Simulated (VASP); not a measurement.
TaF3:

```xyz
4
Lattice="3.9012 0.0000 0.0000 0.0000 3.9012 0.0000 0.0000 0.0000 3.9012" Properties=species:S:1:pos:R:3 pbc="T T T"
Ta    0.0000    0.0000    0.0000
F     0.0000    0.0000    1.9506
F     0.0000    1.9506    0.0000
F     1.9506    0.0000    0.0000
```

- Program: VASP 6.6.1
- Task: single point
- Functional: PBEsol
- Potentials or basis: VASP PAW PBE potentials, release 64 (Ta_pv, F)
- Cutoff: 520 eV
- k mesh: 7 × 7 × 7
- Occupations: fermi-dirac, width 0.05 eV
- Spin: no spin polarisation

On this cell: pressure 21.1 GPa; largest force zero by symmetry; band gap on the k mesh none (metal or under the smearing width).

The same run follows on a disturbed copy (atoms moved at random, drawn with an rms of 0.05 Å):

```
Ta F
1.0
     3.90120    0.00000    0.00000
     0.00000    3.90120    0.00000
     0.00000    0.00000    3.90120
Ta F
1 3
Direct
  0.98840 0.99287 0.99852
  0.99815 0.98916 0.50636
  0.99607 0.50675 0.00910
  0.49141 0.98483 0.00771
```

Question: What does the disturbed cell give?

Answer: The energy (extrapolated to zero smearing) moves by +20.8 meV/atom; pressure 21.6 GPa; largest force 2.309 eV/Å; band gap on the k mesh none (metal or under the smearing width).

Forces on the atoms (eV/Å):
```
Ta   0.616  1.796  1.313
F   -0.120  0.068 -1.079
F   -0.096 -1.981 -0.122
F   -0.401  0.117 -0.112
```

Stress tensor (GPa, compression positive):
```
21.15 -0.06 -0.20
-0.06 22.25 -0.14
-0.20 -0.14 21.47
```

Caveats: so large a pressure means that the cell lies far from this level's equilibrium, or that cutoff or potentials fall short (some runs); the potentials were made for another functional, which shifts forces and pressure (some runs); the PAW data sets were made with another functional, which shifts forces and pressure a little (some runs).

Run times: of two timed runs behind this (PBEsol single point; inputs of 4 atoms), the shorter took 34 s of wall time and the longer 5.3 min, on one MPI rank of Intel Xeon Platinum 8375C (Ice Lake). Launch command: `mpirun -np 1 vasp_std > vasp.out`. The hosts were shared with other jobs.
